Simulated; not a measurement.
# TiPt: a response run at many settings

The task, for TiPt: relax the cell, tighten the relaxation for response calculations and vary one setting at a time.

Method: DFT LDA, scalar-relativistic, plane waves, PAW.

## (1) The structure to begin with

The structure is cubic, space group Pm-3m (No. 221). Conventional cell: a = 3.192 Å, b = 3.192 Å, c = 3.192 Å, α = 90.00°, β = 90.00°, γ = 90.00°. Ti (site symmetry m-3m) has 8 Pt at 2.76 Å as nearest neighbours. Pt (site symmetry m-3m) has 8 Ti at 2.76 Å as nearest neighbours.

Coordinates:

```
Ti Pt
1.0
     3.19200    0.00000    0.00000
     0.00000    3.19200    0.00000
     0.00000    0.00000    3.19200
Ti Pt
1 1
Direct
  0.50000 0.50000 0.50000
  0.00000 0.00000 0.00000
```

Source of the structure: the Crystallography Open Database.

## (2) Probe: one point at the start

Contents of input.yaml:

```yaml
crystal:
  lattice:
    - [3.192, 0.0, 0.0]
    - [0.0, 3.192, 0.0]
    - [0.0, 0.0, 3.192]
  atoms:
    - { symbol: Ti, position: [0.5, 0.5, 0.5] }
    - { symbol: Pt, position: [0.0, 0.0, 0.0] }
basis:
  ecutwfc: 420
kpoints:
  mp_grid: { grid: [6, 6, 6] }
hamiltonian:
  xc: lda
scf:
  occupations: { method: gaussian, width: 0.1 }
output:
  forces: true
  stress: true
  eigenvalues: true
```

Started as:

```console
$ dft run input.yaml --threads 1 --pin off --max-ram 2560MiB --backend cpu --events-out ev --progress --plain --runs-dir out
```

Log, cut to the lines that bear on the results:

```text
Warning: RAYON_NUM_THREADS=1 ignored (pool sized by the plan → 1); use --threads N
[...]
Pseudopotentials: kind: paw
Pseudopotential: Ti, paw, valence charge 12, recommended cutoff 420 eV (normal), Ti.paw
Pseudopotential: Pt, paw, valence charge 18, recommended cutoff 420 eV (normal), Pt.paw
Functional definition: SPW92
[...]
Crystal: 2 atoms, lattice volume = 32.523 Å³
Basis set: ecut = 420 eV, 619 PW (Γ)
Bands: 19, of which v1, the nominal top of the filled ones, is band 15 counted from 1 (14 counted from 0)
Symmetry: 48 space group operations
Space group: Pm-3m (ITA 221), of the structure as read, at distance tolerance 3.2e-5 Å
k-points: 20 of 216
[...]
SCF converged after 6 iterations
Free energy (F): -14696.797783 eV
[...]
E sigma→0 (E₀):  -14696.787604 eV
Entropy (-TS):   -0.020357 eV (-10.179 meV/atom)
Fermi energy:    18.046808 eV
[...]
--- Forces (eV/Å), atoms counted from 1 ---
  atom   1  Ti     0.00000000     0.00000000    -0.00000000
  atom   2  Pt    -0.00000000     0.00000000    -0.00000000
[...]
--- Stress (GPa, compression-positive) ---
      -13.956113      -0.000000       0.000000
        0.000000     -13.956113       0.000000
        0.000000       0.000000     -13.956113
  P = ⅓ Tr σ = -13.9561 GPa (-139.561 kbar)
--- Band table (eV; the first three rows and the last of 20) ---
  k-point 0: bands = ["-80.9194", "-38.9903", "-35.0048", "-35.0048", "-35.0048", "-15.4561", "-15.4561", "-15.4561", "9.3969", "12.4457", "12.4457", "15.0273", "15.0273", "15.0273", "18.6307", "18.6307", "20.2186", "20.2186", "20.2186"]
[...]
```

It took 1.6 s on 1 thread of Arm Neoverse N1, shared host; peak memory 0.34 GiB.

The probe gives pressure -14.0 GPa, largest force 0.00 eV/Å, gap on this mesh none (metal). Stress or forces are large, so a loose relaxation on a coarse mesh comes first.

## (3) Coarse relaxation

Edit input.yaml of step 2 so:

```diff
@@ -20 +20,6 @@
   eigenvalues: true
+relax:
+  adjacent_minimum: "off"
+  f_tol: 0.05
+  max_steps: 80
+  cell: { stress_tol: 0.5 }
```

Started as:

```console
$ dft run input.yaml --threads 1 --pin off --max-ram 2560MiB --backend cpu --events-out ev --progress --plain --runs-dir out
```

Log:

```text
Warning: RAYON_NUM_THREADS=1 ignored (pool sized by the plan → 1); use --threads N
Engine: dft, aarch64-unknown-linux-gnu
Pseudopotentials: kind: paw
Pseudopotential: Ti, paw, valence charge 12, recommended cutoff 420 eV (normal), Ti.paw
Pseudopotential: Pt, paw, valence charge 18, recommended cutoff 420 eV (normal), Pt.paw
Functional definition: SPW92
  exchange = slater_x
  correlation = pw_c
Crystal: 2 atoms, lattice volume = 32.523 Å³
Basis set: ecut = 420 eV, 619 PW (Γ)
Bands: 19, of which v1, the nominal top of the filled ones, is band 15 counted from 1 (14 counted from 0)
Symmetry: 48 space group operations
Space group: Pm-3m (ITA 221), of the structure as read, at distance tolerance 3.2e-5 Å
k-points: 20 of 216
Non-local potential: Ti, projectors of the file, l = 0: 3, l = 1: 2, l = 2: 3, l = 3: 1
Non-local potential: Pt, projectors of the file, l = 0: 3, l = 1: 2, l = 2: 2, l = 3: 1
PAW form: soft (Blöchl's): semilocal exchange-correlation on the pseudo side does not see the compensation charge
PAW frozen core: Ti, regenerated for the run's functional, and the local potential with it (the file was generated under x = pbe(κ = 0.804, μ = 0.2195149727645171), c = pbe(β = 0.06672455060314922))
PAW frozen core: Pt, regenerated for the run's functional, and the local potential with it (the file was generated under x = pbe(κ = 0.804, μ = 0.2195149727645171), c = pbe(β = 0.06672455060314922))
PAW one-centre angular grid: Ti, 590 points (default); XC on 64 Gauss nodes
PAW one-centre angular grid: Pt, 590 points (default); XC on 64 Gauss nodes
Initial density: superposition of atomic densities (neutral atoms: chi_scale 0, normalization atom), corrected by the library's trained network
Initial wavefunctions: pseudopotential atomic-orbital guess
Functional: x = slater, c = lda
SCF iter   1: F=—  HF=-14696.801405 eV  |F-HF|=—  |Δ(HF+E_count)|=         —  Δρ=8.34e-3  dr2=1.97e-2  ethr=1.77e-3  ⟨swp⟩=4.5  Hψ=1480  notcnv=0
preconditioner: auto → none  [metal: Δε(μ)=0.052 eV  Ē_g=4.842 eV  σ=0.100 eV  W_gap=0.27  n_scr=6 (ndim 8)  ℏωp=24.4 eV  f_vac=0.000  D(μ)=4.18/eV (n_scr^D=80)  sad-step TF]
SCF iter   2: F=—  HF=-14696.799086 eV  |F-HF|=—  |Δ(HF+E_count)|=   2.32e-3  Δρ=4.59e-3  dr2=7.74e-3  ethr=6.56e-5  ⟨swp⟩=2.0  Hψ=583  notcnv=0  defer=1
SCF iter   3: F=—  HF=-14696.797782 eV  |F-HF|=—  |Δ(HF+E_count)|=   1.30e-3  Δρ=4.97e-4  dr2=1.37e-4  ethr=2.58e-5  ⟨swp⟩=2.2  Hψ=469  notcnv=0  defer=1
SCF iter   4: F=—  HF=-14696.797773 eV  |F-HF|=—  |Δ(HF+E_count)|=   9.19e-6  Δρ=5.48e-5  dr2=9.18e-7  ethr=4.58e-7  ⟨swp⟩=1.7  Hψ=434  notcnv=0  defer=1
SCF iter   5: F=—  HF=-14696.797783 eV  |F-HF|=—  |Δ(HF+E_count)|=   1.02e-5  Δρ=4.07e-6  dr2=3.60e-9  ethr=3.06e-9  ⟨swp⟩=2.8  Hψ=698  notcnv=0  defer=1
SCF iter   6: F=-14696.797783 eV  HF=-14696.797783 eV  |F-HF|=7.28e-12  |Δ(HF+E_count)|=  1.47e-10  Δρ=1.87e-7  dr2=5.05e-12  ethr=1.20e-11  ⟨swp⟩=1.4  Hψ=1164  notcnv=0
SCF 1 converged in 6 iterations: F = -14696.797783 eV  dr2 = 5.05e-12
relax step   1: F+E_penalty+E_count = -14696.79778276 eV  Δ(F+E_penalty+E_count) = +0.000e0 eV  max|allowed force component| = 9.466e-30 eV/Å  Δτ_max = 0.0000 Å  P = -13.956 GPa  Ω = 32.523 Å³  (6 SCF iters, dr2 threshold 1.00e-7 eV, accepted)
Crystal: 2 atoms, lattice volume = 27.994 Å³
Basis set: ecut = 420 eV, 515 PW (Γ)
Initial density: handed on by an earlier stage of this run
Initial wavefunctions: those handed on with the density
SCF iter   1: F=—  HF=-14696.932296 eV  |F-HF|=—  |Δ(HF+E_count)|=         —  Δρ=4.63e-2  dr2=1.04e0  ethr=3.10e-3  ⟨swp⟩=4.2  Hψ=1473  notcnv=0
preconditioner: auto → none  [insulator: Δε(μ)=0.129 eV  Ē_g=5.441 eV  σ=0.100 eV  W_gap=0.64  n_scr=6 (ndim 8)  ℏωp=26.3 eV  f_vac=0.000  D(μ)=3.44/eV (n_scr^D=56)  ε∞_Penn≈24.3]
SCF iter   2: F=—  HF=-14696.819271 eV  |F-HF|=—  |Δ(HF+E_count)|=   1.13e-1  Δρ=1.89e-2  dr2=1.67e-1  ethr=3.10e-3  ⟨swp⟩=1.4  Hψ=550  notcnv=0  defer=1
SCF iter   3: F=—  HF=-14696.796146 eV  |F-HF|=—  |Δ(HF+E_count)|=   2.31e-2  Δρ=4.09e-3  dr2=7.61e-3  ethr=5.57e-4  ⟨swp⟩=2.0  Hψ=494  notcnv=0  defer=1
SCF iter   4: F=—  HF=-14696.794888 eV  |F-HF|=—  |Δ(HF+E_count)|=   1.26e-3  Δρ=6.90e-4  dr2=1.22e-4  ethr=2.54e-5  ⟨swp⟩=1.9  Hψ=487  notcnv=0  defer=1
SCF iter   5: F=—  HF=-14696.794872 eV  |F-HF|=—  |Δ(HF+E_count)|=   1.63e-5  Δρ=1.58e-4  dr2=1.03e-5  ethr=4.06e-7  ⟨swp⟩=2.0  Hψ=494  notcnv=0  defer=1
SCF iter   6: F=-14696.794870 eV  HF=-14696.794870 eV  |F-HF|=1.31e-7  |Δ(HF+E_count)|=   1.57e-6  Δρ=2.08e-5  dr2=1.47e-7  ethr=6.67e-10  ⟨swp⟩=3.4  Hψ=1463  notcnv=0
SCF 2 converged in 6 iterations: F = -14696.794870 eV  dr2 = 1.47e-7
relax step   2: F+E_penalty+E_count = -14696.79487012 eV  Δ(F+E_penalty+E_count) = +2.913e-3 eV  max|allowed force component| = 1.308e-29 eV/Å  Δτ_max = 0.0000 Å  P = +18.740 GPa  Ω = 27.994 Å³  energy of the carried Pulay correction = +1.446e-3 eV  (6 SCF iters, dr2 threshold 2.00e-7 eV, rejected (line search))
Crystal: 2 atoms, lattice volume = 30.422 Å³
iter 1 solved again at ethr=1.17e-3 eV; its pass at ethr=3.10e-3 eV (dr2=3.50e-1 eV) is discarded
SCF iter   1: F=—  HF=-14696.960046 eV  |F-HF|=—  |Δ(HF+E_count)|=         —  Δρ=2.50e-2  dr2=3.51e-1  ethr=1.17e-3  ⟨swp⟩=1.0  Hψ=1973  notcnv=0
preconditioner: auto → none  [metal: Δε(μ)=0.064 eV  Ē_g=5.476 eV  σ=0.100 eV  W_gap=0.35  n_scr=6 (ndim 8)  ℏωp=25.2 eV  f_vac=0.000  D(μ)=3.55/eV (n_scr^D=56)]
SCF iter   2: F=—  HF=-14696.913834 eV  |F-HF|=—  |Δ(HF+E_count)|=   4.62e-2  Δρ=8.63e-3  dr2=3.70e-2  ethr=1.17e-3  ⟨swp⟩=1.9  Hψ=454  notcnv=0
SCF iter   3: F=—  HF=-14696.908611 eV  |F-HF|=—  |Δ(HF+E_count)|=   5.22e-3  Δρ=1.09e-3  dr2=4.96e-4  ethr=1.23e-4  ⟨swp⟩=2.0  Hψ=531  notcnv=0
SCF iter   4: F=—  HF=-14696.908605 eV  |F-HF|=—  |Δ(HF+E_count)|=   5.50e-6  Δρ=2.73e-4  dr2=1.48e-5  ethr=1.65e-6  ⟨swp⟩=2.0  Hψ=481  notcnv=0
SCF iter   5: F=—  HF=-14696.908597 eV  |F-HF|=—  |Δ(HF+E_count)|=   8.24e-6  Δρ=5.09e-5  dr2=1.18e-6  ethr=4.93e-8  ⟨swp⟩=2.5  Hψ=615  notcnv=0
SCF iter   6: F=—  HF=-14696.908596 eV  |F-HF|=—  |Δ(HF+E_count)|=   9.41e-7  Δρ=8.15e-6  dr2=2.72e-8  ethr=3.93e-9  ⟨swp⟩=2.0  Hψ=483  notcnv=0
SCF iter   7: F=-14696.908596 eV  HF=-14696.908596 eV  |F-HF|=9.48e-10  |Δ(HF+E_count)|=   2.31e-9  Δρ=1.61e-6  dr2=1.09e-9  ethr=6.67e-12  ⟨swp⟩=4.0  Hψ=1214  notcnv=0
SCF 3 converged in 7 iterations: F = -14696.908596 eV  dr2 = 1.09e-9
relax step   3: F+E_penalty+E_count = -14696.90859620 eV  Δ(F+E_penalty+E_count) = -1.108e-1 eV  max|allowed force component| = 2.958e-31 eV/Å  Δτ_max = 0.0000 Å  P = -2.086 GPa  Ω = 30.422 Å³  energy of the carried Pulay correction = +6.446e-4 eV  (7 SCF iters, accepted)
Crystal: 2 atoms, lattice volume = 30.130 Å³
iter 1 solved again at ethr=1.57e-5 eV; its pass at ethr=3.10e-3 eV (dr2=4.71e-3 eV) is discarded
SCF iter   1: F=—  HF=-14696.911283 eV  |F-HF|=—  |Δ(HF+E_count)|=         —  Δρ=2.93e-3  dr2=4.69e-3  ethr=1.57e-5  ⟨swp⟩=1.0  Hψ=1651  notcnv=0
preconditioner: auto → none  [metal: Δε(μ)=0.069 eV  Ē_g=5.272 eV  σ=0.100 eV  W_gap=0.38  n_scr=6 (ndim 8)  ℏωp=25.3 eV  f_vac=0.000  D(μ)=4.09/eV (n_scr^D=80)]
SCF iter   2: F=—  HF=-14696.910734 eV  |F-HF|=—  |Δ(HF+E_count)|=   5.48e-4  Δρ=1.11e-3  dr2=6.33e-4  ethr=1.56e-5  ⟨swp⟩=1.1  Hψ=381  notcnv=0
SCF iter   3: F=—  HF=-14696.910648 eV  |F-HF|=—  |Δ(HF+E_count)|=   8.65e-5  Δρ=1.62e-4  dr2=1.33e-5  ethr=2.11e-6  ⟨swp⟩=1.8  Hψ=427  notcnv=0
SCF iter   4: F=—  HF=-14696.910646 eV  |F-HF|=—  |Δ(HF+E_count)|=   1.65e-6  Δρ=2.74e-5  dr2=1.26e-7  ethr=4.44e-8  ⟨swp⟩=2.0  Hψ=466  notcnv=0
iter 5 did not close the SCF: its close was put off for the readings that it lacked (scf_convergence_deferred on its scf_iter line)
SCF iter   5: F=-14696.910646 eV  HF=-14696.910646 eV  |F-HF|=3.31e-9  |Δ(HF+E_count)|=   2.47e-8  Δρ=3.57e-6  dr2=3.85e-9  ethr=4.19e-10  ⟨swp⟩=2.2  Hψ=611  notcnv=0
SCF iter   6: F=-14696.910646 eV  HF=-14696.910646 eV  |F-HF|=6.37e-11  |Δ(HF+E_count)|=  6.24e-10  Δρ=5.66e-7  dr2=8.68e-11  ethr=1.28e-11  ⟨swp⟩=1.1  Hψ=1137  notcnv=0
SCF 4 converged in 6 iterations: F = -14696.910646 eV  dr2 = 8.68e-11
relax step   4: F+E_penalty+E_count = -14696.91064635 eV  Δ(F+E_penalty+E_count) = -2.050e-3 eV  max|allowed force component| = 1.394e-29 eV/Å  Δτ_max = 0.0000 Å  P = -0.037 GPa  Ω = 30.130 Å³  energy of the carried Pulay correction = +7.378e-4 eV  (6 SCF iters, dr2 threshold 2.00e-7 eV, accepted)
Initial wavefunctions: pseudopotential atomic-orbital guess (no wavefunctions were taken with the density)
iter 1 solved again at ethr=4.84e-9 eV; its pass at ethr=3.10e-3 eV (dr2=1.45e-6 eV) is discarded
SCF iter   1: F=—  HF=-14696.910001 eV  |F-HF|=—  |Δ(HF+E_count)|=         —  Δρ=1.36e-4  dr2=8.35e-7  ethr=4.84e-9  ⟨swp⟩=3.6  Hψ=2656  notcnv=0
preconditioner: auto → none  [metal: Δε(μ)=0.063 eV  Ē_g=5.296 eV  σ=0.100 eV  W_gap=0.34  n_scr=6 (ndim 8)  ℏωp=25.3 eV  f_vac=0.000  D(μ)=4.06/eV (n_scr^D=56)]
SCF iter   2: F=—  HF=-14696.910003 eV  |F-HF|=—  |Δ(HF+E_count)|=   1.85e-6  Δρ=6.41e-5  dr2=1.88e-7  ethr=2.78e-9  ⟨swp⟩=3.0  Hψ=676  notcnv=0
SCF iter   3: F=—  HF=-14696.910003 eV  |F-HF|=—  |Δ(HF+E_count)|=   5.70e-8  Δρ=6.95e-6  dr2=9.08e-9  ethr=6.25e-10  ⟨swp⟩=3.0  Hψ=677  notcnv=0
iter 4 did not close the SCF: its close was put off for the readings that it lacked (scf_convergence_deferred on its scf_iter line)
SCF iter   4: F=-14696.910003 eV  HF=-14696.910003 eV  |F-HF|=9.82e-11  |Δ(HF+E_count)|=   1.14e-9  Δρ=1.08e-6  dr2=1.47e-10  ethr=3.03e-11  ⟨swp⟩=2.5  Hψ=617  notcnv=0
iter 5 did not close the SCF: its close was put off for the readings that it lacked (scf_convergence_deferred on its scf_iter line)
SCF iter   5: F=-14696.910003 eV  HF=-14696.910003 eV  |F-HF|=0.00e0  |Δ(HF+E_count)|=  3.64e-11  Δρ=2.40e-7  dr2=8.77e-12  ethr=1.00e-12  ⟨swp⟩=2.1  Hψ=584  notcnv=0
SCF iter   6: F=-14696.910003 eV  HF=-14696.910003 eV  |F-HF|=1.82e-12  |Δ(HF+E_count)|=  1.82e-12  Δρ=3.51e-8  dr2=1.41e-13  ethr=1.00e-12  ⟨swp⟩=1.4  Hψ=869  notcnv=0
SCF 5 converged in 6 iterations: F = -14696.910003 eV  dr2 = 1.41e-13
relax step   5: F+E_penalty+E_count = -14696.91000311 eV  Δ(F+E_penalty+E_count) = +6.432e-4 eV  max|allowed force component| = 6.442e-30 eV/Å  Δτ_max = 0.0000 Å  P = -0.043 GPa  Ω = 30.130 Å³  stress off target by 4.30e-2 GPa  SCF on the basis re-selected at this cell (its energy is not comparable with the rows above)  (6 SCF iters)
basis re-selected at this cell: Δ(F+E_penalty+E_count) = +6.432e-4 eV, ΔP = -0.006 GPa vs the last step (what re-selecting the basis moved, of the pressure what is left beyond the Pulay correction that the steps carried, after the strain that the cell walked since its last selection, with what the two solves' SCF thresholds leave and, on support functions, any second-order correction that the steps lacked; it is no measure of the basis error at this ecutwfc). This SCF's stress stands 4.30e-2 GPa from its target on what of the cell is left free (relax.cell.stress_tol is 5.00e-1 GPa) and its largest allowed force component is 6.44e-30 eV/Å (relax.f_tol is 5.00e-2 eV/Å): within both
SCF converged after 6 iterations
Free energy (F): -14696.910003 eV
Harris-Foulkes:  -14696.910003 eV  (|F-HF|=1.82e-12)
Internal energy: -14696.889680 eV  (E = F + TS)
E sigma→0 (E₀):  -14696.899842 eV
Entropy (-TS):   -0.020323 eV (-10.162 meV/atom)
Fermi energy:    19.850831 eV
--- Per-component energies (eV) ---
  E_band       = -292.440201
  E_kinetic    = 914.157410
  E_local      = -2308.924423  (includes V_loc(G=0)·N_el)
  E_nonlocal   = 217.120806
  E_hartree    = 889.949946
  E_xc         = -359.387697
  E_vxc        = -427.405482  (∫ρ·V_xc dr)
  E_paw        = -10176.637896  (= ΣΔE_a)
  E_vpaw       = -467.288666  (= ΣTr[D̂ρ^β])
  E_aug_tail   = 0.000272  (compensation charges beyond the density's cutoff)
  E_ewald      = -3873.957918
  E_core_change = 0.789820  (= ΣΔE_core)
  E_smearing   = -0.020323  (= −TS)
  E_closure    = -0.000000  (closes the sum)
  Σ components = -14696.910003   (vs F -14696.910003, Δ=0.00e0)
--- Forces (eV/Å), atoms counted from 1 ---
  atom   1  Ti     0.00000000     0.00000000     0.00000000
  atom   2  Pt     0.00000000    -0.00000000    -0.00000000
  max |Σ_I F_I| component: 1.24e-29 eV/Å
--- Stress (GPa, compression-positive) ---
       -0.042991       0.000000      -0.000000
        0.000000      -0.042991       0.000000
       -0.000000       0.000000      -0.042991
  P = ⅓ Tr σ = -0.0430 GPa (-0.430 kbar)
--- Band table (eV; the first three rows and the last of 20) ---
  k-point 0: bands = ["-79.3645", "-37.0624", "-33.4604", "-33.4604", "-33.4604", "-13.5288", "-13.5288", "-13.5288", "10.6893", "13.6339", "13.6339", "16.5611", "16.5611", "16.5611", "20.4955", "20.4955", "22.2804", "22.2804", "22.2804"]
  k-point 1: bands = ["-79.3640", "-37.0601", "-33.4739", "-33.4588", "-33.4588", "-13.5856", "-13.5271", "-13.5271", "11.2394", "13.8513", "14.0090", "16.4480", "16.4480", "16.6957", "20.0712", "20.6150", "21.4755", "21.4755", "22.0471"]
  k-point 2: bands = ["-79.3631", "-37.0555", "-33.5006", "-33.4555", "-33.4555", "-13.6979", "-13.5236", "-13.5236", "12.5727", "14.3815", "14.9515", "16.2369", "16.2369", "17.0010", "19.1437", "20.2788", "20.3821", "20.3821", "21.5488"]
  k-point 19: bands = ["-79.3588", "-37.0038", "-33.5159", "-33.5159", "-33.5159", "-13.7032", "-13.7032", "-13.7032", "14.7191", "14.7191", "14.7191", "17.6446", "17.6446", "17.6446", "18.2969", "18.2969", "22.2372", "22.2372", "24.0063"]
--- Relaxed structure (4 steps of the walk, 3 accepted, 1 SCFs on fresh bases) ---
  F+E_penalty+E_count = -14696.91000311 eV   max|allowed force component| = 6.442e-30 eV/Å   (the final SCF, on the basis selected at the relaxed cell)
  cell:  # Å, volume = 30.1296 Å³
    - [3.1117019591867567, -5.095689644524561e-34, -5.456801509097168e-34]
    - [4.0123540508067425e-36, 3.1117019591867567, -1.2839532962581572e-34]
    - [-5.456801509097168e-34, -1.2839532962581572e-34, 3.1117019591867567]
  atoms:
    - { symbol: Ti, position: [0.49999999999999994, 0.49999999999999994, 0.49999999999999994] }
    - { symbol: Pt, position: [-4.4300461026089516e-48, 4.287141389621566e-49, -1.4290471298738552e-49] }
```

Wall time 8.1 s (1 thread of Arm Neoverse N1, shared host); peak memory 0.36 GiB.

The steps of the relaxation:

| step | energy from step 1 (eV/cell) | largest force component (eV/Å) | pressure (GPa) | volume (Å³) |
| --- | --- | --- | --- | --- |
| 1 | 0.0000 | 0.0000 | -13.96 | 32.52 |
| 2 | 0.0029 | 0.0000 | 18.74 | 27.99 |
| 3 | -0.1108 | 0.0000 | -2.09 | 30.42 |
| 4 | -0.1129 | 0.0000 | -0.04 | 30.13 |
| 5 | -0.1122 | 0.0000 | -0.04 | 30.13 |

Step 1 is the start. Step 5 repeats the geometry before it on a plane-wave basis chosen anew for that cell, so its energy need not be comparable with the rows above. Step 2 was tried and not accepted.

|  | before | after | change |
| --- | --- | --- | --- |
| a (Å) | 3.192 | 3.112 | -2.5 % |
| b (Å) | 3.192 | 3.112 | -2.5 % |
| c (Å) | 3.192 | 3.112 | -2.5 % |
| volume (Å³/atom) | 16.26 | 15.06 | -7.4 % |
| shortest distance (Å) | 2.764 | 2.695 | -2.5 % |
| space group (0.01 Å) | Pm-3m | Pm-3m | same |

The run keeps the 48 symmetry operations of the start, so it could not have lowered the symmetry.

(Continued in part 2 of 4.)
